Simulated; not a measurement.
# CsCl: short molecular dynamics of a 16-atom cell

How do the atoms of CsCl (database structure) move when started on their sites? Runs: PBE, 40 steps of 3 fs under a Nosé-Hoover thermostat at 100 K; r2SCAN, 30 steps of 1 fs under a Nosé-Hoover thermostat at 1000 K. The cell is a 2×2×2 supercell of the structure relaxed with r2SCAN.

All numbers below are computed with an electronic-structure code (DFT, plane waves, PAW, no spin polarisation).

**1. The system as given**

The cell holds 16 atoms (Cl8Cs8): a = 9.905 Å, b = 9.905 Å, c = 9.905 Å, α = 60.00°, β = 60.00°, γ = 60.00°.

Coordinates:

```xyz
16
Lattice="0.0000 7.0042 7.0042 7.0042 0.0000 7.0042 7.0042 7.0042 0.0000" Properties=species:S:1:pos:R:3 pbc="T T T"
Cs    0.0000    0.0000    0.0000
Cl    3.5021    3.5021    3.5021
Cs    3.5021    3.5021    0.0000
Cl    7.0042    7.0042    3.5021
Cs    3.5021    0.0000    3.5021
Cl    7.0042    3.5021    7.0042
Cs    7.0042    3.5021    3.5021
Cl   10.5063    7.0042    7.0042
Cs    0.0000    3.5021    3.5021
Cl    3.5021    7.0042    7.0042
Cs    3.5021    7.0042    3.5021
Cl    7.0042   10.5063    7.0042
Cs    3.5021    3.5021    7.0042
Cl    7.0042    7.0042   10.5063
Cs    7.0042    7.0042    7.0042
Cl   10.5063   10.5063   10.5063
```

**2. Run 1: PBE**

The input, input.yaml:

```yaml
crystal:
  lattice:
    - [0.0, 7.004190663, 7.004190663]
    - [7.004190663, 0.0, 7.004190663]
    - [7.004190663, 7.004190663, 0.0]
  atoms:
    - { symbol: Cs, position: [0.0, 0.0, 0.0] }
    - { symbol: Cl, position: [0.25, 0.25, 0.25] }
    - { symbol: Cs, position: [0.0, 0.0, 0.5] }
    - { symbol: Cl, position: [0.25, 0.25, 0.75] }
    - { symbol: Cs, position: [0.0, 0.5, 0.0] }
    - { symbol: Cl, position: [0.25, 0.75, 0.25] }
    - { symbol: Cs, position: [0.0, 0.5, 0.5] }
    - { symbol: Cl, position: [0.25, 0.75, 0.75] }
    - { symbol: Cs, position: [0.5, 0.0, 0.0] }
    - { symbol: Cl, position: [0.75, 0.25, 0.25] }
    - { symbol: Cs, position: [0.5, 0.0, 0.5] }
    - { symbol: Cl, position: [0.75, 0.25, 0.75] }
    - { symbol: Cs, position: [0.5, 0.5, 0.0] }
    - { symbol: Cl, position: [0.75, 0.75, 0.25] }
    - { symbol: Cs, position: [0.5, 0.5, 0.5] }
    - { symbol: Cl, position: [0.75, 0.75, 0.75] }
kpoints:
  mp_grid: { grid: [2, 2, 2] }
hamiltonian:
  xc: pbe
scf:
  occupations: { method: fermi_dirac, width: 0.02 }
md:
  ensemble: nvt_nose_hoover
  temperature: 100
  timestep: 3.0
  n_steps: 40
  initial_velocities: maxwell_boltzmann
  seed: 243
```

Launch:

```console
dft run input.yaml --threads 4 --pin off --max-ram 5529MiB --backend cpu --events-out ev --progress --plain --runs-dir out
```

Output, shortened:

```text
Warning: md: disabling space-group detection — thermal motion breaks the input geometry's symmetry, so no spatial operation reduces the k-mesh or symmetrises the density; time reversal is kept, so that k and −k are solved as one point where they differ and the mesh holds both, and exact [...]
Warning: RAYON_NUM_THREADS=4 ignored (pool sized by the plan → 4); use --threads N
[...]
Pseudopotentials: kind: paw
Pseudopotential: Cs, paw, valence charge 9, recommended cutoff 420 eV (normal), Cs.paw
Pseudopotential: Cl, paw, valence charge 7, recommended cutoff 420 eV (normal), Cl.paw
Functional definition: PBE
[...]
Crystal: 16 atoms, lattice volume = 687.233 Å³
Basis set: ecut = 420 eV, 13443 PW (Γ), exchange–correlation on 144×144×144 points (8 copies of the dense FFT grid, shifted against one another)
Bands: 80, of which v1, the nominal top of the filled ones, is band 64 counted from 1 (63 counted from 0)
Symmetry: 1 space group operations
k-points: 8
[...]
SCF iter   1: F=—  HF=-54033.808194 eV  |F-HF|=—  |Δ(HF+E_count)|=         —  Δρ=1.71e-4  dr2=2.36e-4  ethr=1.77e-3  ⟨swp⟩=12.6  Hψ=2961  notcnv=0
[...]
md step     0: t =     0.00 fs  T =   100.0 K  F+E_penalty+E_count = -54033.80668827 eV  E_kin = 0.193890 eV  conserved = -54033.61279828 eV  (7 SCF iters)
[...]
md step    10: t =    30.00 fs  T =    82.0 K  F+E_penalty+E_count = -54033.77121157 eV  E_kin = 0.158933 eV  conserved = -54033.61277674 eV  (5 SCF iters)
[...]
md step    20: t =    60.00 fs  T =    47.5 K  F+E_penalty+E_count = -54033.69968604 eV  E_kin = 0.092078 eV  conserved = -54033.61272681 eV  (5 SCF iters)
[...]
md step    30: t =    90.00 fs  T =    32.5 K  F+E_penalty+E_count = -54033.66039606 eV  E_kin = 0.062991 eV  conserved = -54033.61270995 eV  (5 SCF iters)
[...]
md step    39: t =   117.00 fs  T =    48.4 K  F+E_penalty+E_count = -54033.67440750 eV  E_kin = 0.093906 eV  conserved = -54033.61273916 eV  (2 SCF iters)
[...]
md step    40: t =   120.00 fs  T =    51.4 K  F+E_penalty+E_count = -54033.67770347 eV  E_kin = 0.099667 eV  conserved = -54033.61274337 eV  (5 SCF iters)
SCF converged after 5 iterations
Free energy (F): -54033.677703 eV
[...]
E sigma→0 (E₀):  -54033.677703 eV
Fermi energy:    3.654877 eV
[...]
--- Forces (eV/Å), atoms counted from 1 ---
  atom   1  Cs     0.13913572    -0.01222083    -0.08815215
  atom   2  Cl    -0.03219816     0.02063301    -0.04612561
  atom   3  Cs    -0.04408642     0.04731581     0.09063186
  atom   4  Cl     0.00440857    -0.00556953     0.03551822
  atom   5  Cs    -0.01506404     0.09070663    -0.16087202
  atom   6  Cl    -0.04410363    -0.12916844    -0.01146514
  atom   7  Cs    -0.06828743     0.18766627     0.06196334
  atom   8  Cl    -0.05941778    -0.09794662     0.02173920
[...]
--- MD trajectory: 40 steps, t = 0.0 → 120.0 fs ---
  final state: T = 51.4 K   F+E_penalty+E_count = -54033.67770347 eV   E_kin = 0.099667 eV
  conserved energy: peak-to-peak 8.980e-5 eV (5.613e-6 eV/atom) over 120.0 fs
```

Wall time 2.6 min (4 threads of Arm Neoverse V1, shared host); peak memory 2 GiB.

**3. What the atoms did**

The trajectory, every 3 steps (energies from step 0); msd is the mean square displacement from the start, the centre of mass held:

| time (fs) | T (K) | potential energy change (meV/atom) | conserved energy change (meV/atom) | msd Cl (Å²) | msd Cs (Å²) |
| --- | --- | --- | --- | --- | --- |
| 0.0 | 100 | 0.0 | 0.00 | 0.000 | 0.000 |
| 9.0 | 98 | 0.2 | 0.00 | 0.001 | 0.000 |
| 18.0 | 93 | 0.8 | 0.00 | 0.002 | 0.001 |
| 27.0 | 85 | 1.8 | 0.00 | 0.005 | 0.001 |
| 36.0 | 75 | 3.1 | 0.00 | 0.008 | 0.002 |
| 45.0 | 64 | 4.4 | 0.00 | 0.012 | 0.003 |
| 54.0 | 54 | 5.8 | 0.00 | 0.016 | 0.004 |
| 63.0 | 45 | 7.1 | 0.00 | 0.019 | 0.006 |
| 72.0 | 38 | 8.1 | 0.01 | 0.022 | 0.007 |
| 81.0 | 33 | 8.8 | 0.01 | 0.024 | 0.009 |
| 90.0 | 32 | 9.1 | 0.01 | 0.025 | 0.010 |
| 99.0 | 35 | 9.1 | 0.01 | 0.025 | 0.012 |
| 108.0 | 41 | 8.8 | 0.00 | 0.024 | 0.014 |
| 117.0 | 48 | 8.3 | 0.00 | 0.022 | 0.016 |
| 120.0 | 51 | 8.1 | 0.00 | 0.021 | 0.016 |

time (fs), T (K) and a bar:
```
      0.0        100 ##############################
      6.0         99 ##############################
      9.0         98 #############################
     15.0         95 ############################
     21.0         91 ##########################
     27.0         85 #######################
     30.0         82 ######################
     36.0         75 ###################
     42.0         68 ################
     48.0         61 #############
     51.0         57 ###########
     57.0         51 ########
     63.0         45 #####
     69.0         40 ###
     72.0         38 ##
     78.0         34 #
     84.0         33 
     90.0         32 
     93.0         33 
     99.0         35 #
    105.0         38 ###
    111.0         43 #####
    114.0         46 ######
    120.0         51 ########
```

Pair distribution over the second half of the run:

| r (Å) | g Cs–Cl |
| --- | --- |
| 0.68 | 0.00 |
| 0.84 | 0.00 |
| 1.00 | 0.00 |
| 1.16 | 0.00 |
| 1.32 | 0.00 |
| 1.48 | 0.00 |
| 1.64 | 0.00 |
| 1.80 | 0.00 |
| 1.96 | 0.00 |
| 2.12 | 0.00 |
| 2.28 | 0.00 |
| 2.44 | 0.00 |
| 2.60 | 0.00 |
| 2.76 | 0.00 |
| 2.92 | 0.00 |
| 3.08 | 0.00 |
| 3.24 | 0.65 |
| 3.40 | 8.68 |
| 3.56 | 9.84 |
| 3.72 | 1.61 |
| 3.88 | 0.15 |

First peaks of g(r) (not always the tallest), and, where a minimum follows, the mean number of second-named atoms round a first-named one up to the next minimum:

| pair | peak (Å) | height | minimum (Å) | neighbours |
| --- | --- | --- | --- | --- |
| Cs–Cl | 3.48 | 11.3 | - | - |

**4. Frames from the trajectory**

Extended XYZ, with forces in eV/Å:

```xyz
16
Lattice="0.000 7.004 7.004 7.004 0.000 7.004 7.004 7.004 0.000" Properties=species:S:1:pos:R:3:forces:R:3 pbc="T T T" time_fs=21.0 T=91 dE=0.0182
Cs   -0.022    0.010    0.018    0.038    0.016   -0.029
Cl    3.516    3.490    3.521   -0.010    0.009   -0.025
Cs    3.509    3.503   -0.011   -0.016    0.022    0.023
Cl    7.003    7.003    3.496    0.009   -0.016    0.011
Cs    3.503   -0.014    3.527   -0.006    0.024   -0.044
Cl    7.014    3.565    7.010   -0.001   -0.075   -0.024
Cs    7.018    3.459    3.495   -0.005    0.037    0.041
Cl   10.516    7.059    7.002   -0.019   -0.056    0.003
Cs   -0.017    3.503    3.477    0.073   -0.020    0.058
Cl    3.487    7.034    6.999   -0.002   -0.015    0.006
Cs    3.511    7.013    3.488   -0.003   -0.038    0.023
Cl    6.965   10.538    7.074    0.043   -0.022   -0.088
Cs    3.503    3.511    7.014   -0.021    0.044   -0.041
Cl    7.012    6.962   10.469   -0.003    0.039    0.059
Cs    7.000    7.000    7.007   -0.007    0.051   -0.029
Cl   10.561   10.503   10.466   -0.070    0.000    0.058
16
Lattice="0.000 7.004 7.004 7.004 0.000 7.004 7.004 7.004 0.000" Properties=species:S:1:pos:R:3:forces:R:3 pbc="T T T" time_fs=39.0 T=72 dE=0.0563
Cs   -0.040    0.018    0.033    0.070    0.024   -0.049
Cl    3.528    3.480    3.534   -0.016    0.014   -0.042
Cs    3.514    3.504   -0.020   -0.032    0.036    0.040
Cl    7.003    7.000    3.492    0.015   -0.025    0.020
Cs    3.504   -0.026    3.548   -0.011    0.044   -0.078
Cl    7.022    3.612    7.013   -0.003   -0.134   -0.042
Cs    7.030    3.423    3.490   -0.012    0.063    0.080
Cl   10.523    7.101    7.001   -0.035   -0.096    0.006
Cs   -0.030    3.504    3.456    0.137   -0.038    0.094
Cl    3.474    7.058    6.995   -0.002   -0.028    0.009
Cs    3.519    7.019    3.476   -0.006   -0.068    0.041
Cl    6.935   10.564    7.126    0.076   -0.037   -0.152
Cs    3.504    3.520    7.022   -0.035    0.080   -0.077
Cl    7.019    6.929   10.443   -0.006    0.070    0.099
Cs    6.996    6.998    7.009   -0.013    0.095   -0.052
Cl   10.602   10.501   10.436   -0.129   -0.001    0.102
16
Lattice="0.000 7.004 7.004 7.004 0.000 7.004 7.004 7.004 0.000" Properties=species:S:1:pos:R:3:forces:R:3 pbc="T T T" time_fs=60.0 T=47 dE=0.1070
Cs   -0.059    0.029    0.049    0.103    0.027   -0.066
Cl    3.539    3.470    3.546   -0.022    0.019   -0.054
Cs    3.520    3.507   -0.029   -0.047    0.046    0.057
Cl    7.005    6.994    3.489    0.020   -0.029    0.031
Cs    3.504   -0.038    3.570   -0.015    0.064   -0.112
Cl    7.031    3.653    7.012   -0.008   -0.184   -0.055
Cs    7.044    3.382    3.487   -0.022    0.092    0.116
Cl   10.528    7.140    7.000   -0.052   -0.128    0.011
Cs   -0.041    3.503    3.435    0.201   -0.058    0.123
Cl    3.459    7.083    6.992    0.003   -0.044    0.011
Cs    3.528    7.024    3.464   -0.011   -0.096    0.062
Cl    6.909   10.590    7.170    0.106   -0.051   -0.206
Cs    3.504    3.533    7.029   -0.046    0.112   -0.111
Cl    7.026    6.899   10.423   -0.009    0.096    0.128
Cs    6.990    6.998    7.009   -0.019    0.136   -0.072
Cl   10.635   10.497   10.413   -0.181   -0.002    0.137
16
Lattice="0.000 7.004 7.004 7.004 0.000 7.004 7.004 7.004 0.000" Properties=species:S:1:pos:R:3:forces:R:3 pbc="T T T" time_fs=81.0 T=33 dE=0.1409
Cs   -0.075    0.041    0.063    0.127    0.022   -0.078
Cl    3.549    3.462    3.551   -0.026    0.021   -0.058
Cs    3.524    3.511   -0.037   -0.056    0.052    0.071
Cl    7.009    6.985    3.491    0.019   -0.026    0.038
Cs    3.505   -0.049    3.589   -0.018    0.078   -0.138
Cl    7.040    3.672    7.005   -0.017   -0.201   -0.054
Cs    7.057    3.343    3.488   -0.035    0.120    0.128
Cl   10.526    7.164    7.000   -0.064   -0.137    0.016
Cs   -0.046    3.501    3.418    0.234   -0.069    0.139
Cl    3.444    7.103    6.990    0.012   -0.059    0.013
Cs    3.537    7.026    3.453   -0.016   -0.116    0.080
Cl    6.894   10.611    7.190    0.124   -0.062   -0.228
Cs    3.502    3.550    7.032   -0.052    0.124   -0.131
Cl    7.032    6.879   10.418   -0.013    0.104    0.134
Cs    6.984    7.003    7.007   -0.023    0.153   -0.077
Cl   10.648   10.494   10.406   -0.197   -0.003    0.145
16
Lattice="0.000 7.004 7.004 7.004 0.000 7.004 7.004 7.004 0.000" Properties=species:S:1:pos:R:3:forces:R:3 pbc="T T T" time_fs=99.0 T=35 dE=0.1460
Cs   -0.086    0.053    0.074    0.138    0.011   -0.085
Cl    3.555    3.457    3.550   -0.029    0.022   -0.055
Cs    3.526    3.516   -0.042   -0.055    0.052    0.081
Cl    7.015    6.974    3.495    0.015   -0.018    0.041
Cs    3.504   -0.056    3.603   -0.018    0.087   -0.153
Cl    7.046    3.670    6.992   -0.029   -0.183   -0.041
Cs    7.068    3.311    3.491   -0.048    0.148    0.110
Cl   10.517    7.173    7.002   -0.067   -0.127    0.020
Cs   -0.044    3.497    3.405    0.232   -0.070    0.146
Cl    3.431    7.116    6.989    0.024   -0.068    0.015
Cs    3.544    7.025    3.445   -0.020   -0.125    0.093
Cl    6.894   10.623    7.187    0.128   -0.072   -0.219
Cs    3.499    3.568    7.031   -0.053    0.115   -0.132
Cl    7.037    6.871   10.426   -0.017    0.091    0.119
Cs    6.978    7.011    7.004   -0.025    0.142   -0.068
Cl   10.640   10.490   10.413   -0.175   -0.004    0.129
16
Lattice="0.000 7.004 7.004 7.004 0.000 7.004 7.004 7.004 0.000" Properties=species:S:1:pos:R:3:forces:R:3 pbc="T T T" time_fs=120.0 T=51 dE=0.1290
Cs   -0.096    0.067    0.085    0.139   -0.012   -0.088
Cl    3.559    3.453    3.542   -0.032    0.021   -0.046
Cs    3.527    3.524   -0.046   -0.044    0.047    0.091
Cl    7.024    6.958    3.506    0.004   -0.006    0.036
Cs    3.503   -0.063    3.615   -0.015    0.091   -0.161
Cl    7.050    3.647    6.972   -0.044   -0.129   -0.011
Cs    7.081    3.276    3.499   -0.068    0.188    0.062
Cl   10.500    7.170    7.007   -0.059   -0.098    0.022
Cs   -0.035    3.490    3.394    0.195   -0.060    0.147
Cl    3.418    7.125    6.990    0.039   -0.071    0.017
Cs    3.553    7.020    3.438   -0.027   -0.126    0.106
Cl    6.907   10.631    7.157    0.116   -0.080   -0.180
Cs    3.494    3.595    7.027   -0.050    0.082   -0.115
Cl    7.040    6.871   10.450   -0.021    0.054    0.083
Cs    6.970    7.026    6.997   -0.024    0.104   -0.044
Cl   10.610   10.485   10.437   -0.109   -0.005    0.083
```

**5. Run 2: r2SCAN**

input.yaml: that of step 2 with these lines changed.

```diff
@@ -25,11 +25,11 @@
 hamiltonian:
-  xc: pbe
+  xc: r2scan
 scf:
-  occupations: { method: fermi_dirac, width: 0.02 }
+  occupations: { method: fermi_dirac, width: 0.086 }
 md:
   ensemble: nvt_nose_hoover
-  temperature: 100
-  timestep: 3.0
-  n_steps: 40
+  temperature: 1000
+  timestep: 1.0
+  n_steps: 30
   initial_velocities: maxwell_boltzmann
-  seed: 243
+  seed: 2545
```

Launch:

```console
dft run input.yaml --threads 4 --pin off --max-ram 5529MiB --backend cpu --events-out ev --progress --plain --runs-dir out
```

Output, shortened:

```text
Warning: md: disabling space-group detection — thermal motion breaks the input geometry's symmetry, so no spatial operation reduces the k-mesh or symmetrises the density; time reversal is kept, so that k and −k are solved as one point where they differ and the mesh holds both, and exact [...]
Warning: RAYON_NUM_THREADS=4 ignored (pool sized by the plan → 4); use --threads N
[...]
Pseudopotentials: kind: paw
Pseudopotential: Cs, paw, valence charge 9, recommended cutoff 500 eV (meta_gga), Cs.paw
Pseudopotential: Cl, paw, valence charge 7, recommended cutoff 500 eV (meta_gga), Cl.paw
Functional definition: r2SCAN
[...]
Crystal: 16 atoms, lattice volume = 687.233 Å³
Basis set: ecut = 500 eV, 17477 PW (Γ), exchange–correlation on 300×300×300 points (64 copies of the dense FFT grid, shifted against one another)
Bands: 80, of which v1, the nominal top of the filled ones, is band 64 counted from 1 (63 counted from 0)
Symmetry: 1 space group operations
k-points: 8
[...]
md step    30: t =    30.00 fs  T =   799.4 K  F+E_penalty+E_count = -54191.04935763 eV  E_kin = 1.549892 eV  conserved = -54189.50496888 eV  (6 SCF iters)
[...]
SCF iter   2: F=-54191.049358 eV  HF=-54191.049358 eV  |F-HF|=5.02e-10  |Δ(HF+E_count)|=  6.69e-10  Δρ=2.03e-7  dr2=3.15e-10  dr2_τ=1.15e-11  ethr=1.00e-12  ⟨swp⟩=3.0  Hψ=1671  notcnv=0
[...]
SCF converged after 2 iterations
Free energy (F): -54191.049358 eV
[...]
E sigma→0 (E₀):  -54191.049358 eV
Fermi energy:    3.684968 eV
[...]
--- Forces (eV/Å), atoms counted from 1 ---
  atom   1  Cs     0.07026424     0.30415779    -0.19974511
  atom   2  Cl     0.07106937    -0.25389885    -0.02563036
  atom   3  Cs    -0.00178725     0.16816090     0.19795274
  atom   4  Cl     0.31896433     0.02332917     0.28246980
  atom   5  Cs    -0.22847019     0.06800053     0.03499414
  atom   6  Cl    -0.16397968    -0.06083315     0.00510242
  atom   7  Cs    -0.04497176    -0.01781100     0.37010487
  atom   8  Cl    -0.16908845     0.30144948    -0.18032837
[...]
--- MD trajectory: 30 steps, t = 0.0 → 30.0 fs ---
  final state: T = 799.4 K   F+E_penalty+E_count = -54191.04935763 eV   E_kin = 1.549892 eV
  conserved energy: peak-to-peak 3.479e-5 eV (2.174e-6 eV/atom) over 30.0 fs
```

Run time: 7 min. Hardware: 4 threads of Arm Neoverse V1, shared host; peak memory 3.6 GiB.

**6. Frames and traces**

The trajectory, every 2 steps (energies from step 0); msd is the mean square displacement from the start, the centre of mass held:

| time (fs) | T (K) | potential energy change (meV/atom) | conserved energy change (meV/atom) | msd Cl (Å²) | msd Cs (Å²) |
| --- | --- | --- | --- | --- | --- |
| 0.0 | 1000 | 0.0 | 0.00 | 0.000 | 0.000 |
| 2.0 | 999 | 0.1 | 0.00 | 0.000 | 0.000 |
| 4.0 | 996 | 0.5 | 0.00 | 0.001 | 0.000 |
| 6.0 | 991 | 1.1 | 0.00 | 0.002 | 0.001 |
| 8.0 | 984 | 2.0 | 0.00 | 0.004 | 0.001 |
| 10.0 | 975 | 3.0 | 0.00 | 0.006 | 0.002 |
| 12.0 | 964 | 4.3 | 0.00 | 0.009 | 0.003 |
| 14.0 | 952 | 5.9 | 0.00 | 0.012 | 0.004 |
| 16.0 | 938 | 7.6 | 0.00 | 0.016 | 0.005 |
| 18.0 | 922 | 9.5 | 0.00 | 0.020 | 0.006 |
| 20.0 | 904 | 11.7 | 0.00 | 0.024 | 0.007 |
| 22.0 | 886 | 14.0 | 0.00 | 0.029 | 0.009 |
| 24.0 | 866 | 16.4 | 0.00 | 0.034 | 0.010 |
| 26.0 | 845 | 19.0 | 0.00 | 0.040 | 0.012 |
| 28.0 | 822 | 21.8 | 0.00 | 0.046 | 0.014 |
| 30.0 | 799 | 24.7 | 0.00 | 0.052 | 0.016 |

time (fs), T (K) and a bar:
```
      0.0       1000 ##############################
      1.0       1000 ##############################
      3.0        998 ##############################
      4.0        996 #############################
      5.0        994 #############################
      7.0        988 ############################
      8.0        984 ############################
      9.0        980 ###########################
     10.0        975 ##########################
     12.0        964 #########################
     13.0        958 ########################
     14.0        952 #######################
     16.0        938 #####################
     17.0        930 ####################
     18.0        922 ##################
     20.0        904 ################
     21.0        895 ##############
     22.0        886 #############
     23.0        876 ###########
     25.0        855 ########
     26.0        845 #######
     27.0        834 #####
     29.0        811 ##
     30.0        799
```

Pair distribution over the second half of the run:

| r (Å) | g Cs–Cl |
| --- | --- |
| 0.68 | 0.00 |
| 0.84 | 0.00 |
| 1.00 | 0.00 |
| 1.16 | 0.00 |
| 1.32 | 0.00 |
| 1.48 | 0.00 |
| 1.64 | 0.00 |
| 1.80 | 0.00 |
| 1.96 | 0.00 |
| 2.12 | 0.00 |
| 2.28 | 0.00 |
| 2.44 | 0.00 |
| 2.60 | 0.00 |
| 2.76 | 0.00 |
| 2.92 | 0.00 |
| 3.08 | 0.00 |
| 3.24 | 1.29 |
| 3.40 | 8.10 |
| 3.56 | 8.85 |
| 3.72 | 2.46 |
| 3.88 | 0.19 |

First peaks of g(r) (not always the tallest), and, where a minimum follows, the mean number of second-named atoms round a first-named one up to the next minimum:

| pair | peak (Å) | height | minimum (Å) | neighbours |
| --- | --- | --- | --- | --- |
| Cs–Cl | 3.48 | 9.1 | - | - |

(Continued in part 2 of 2.)
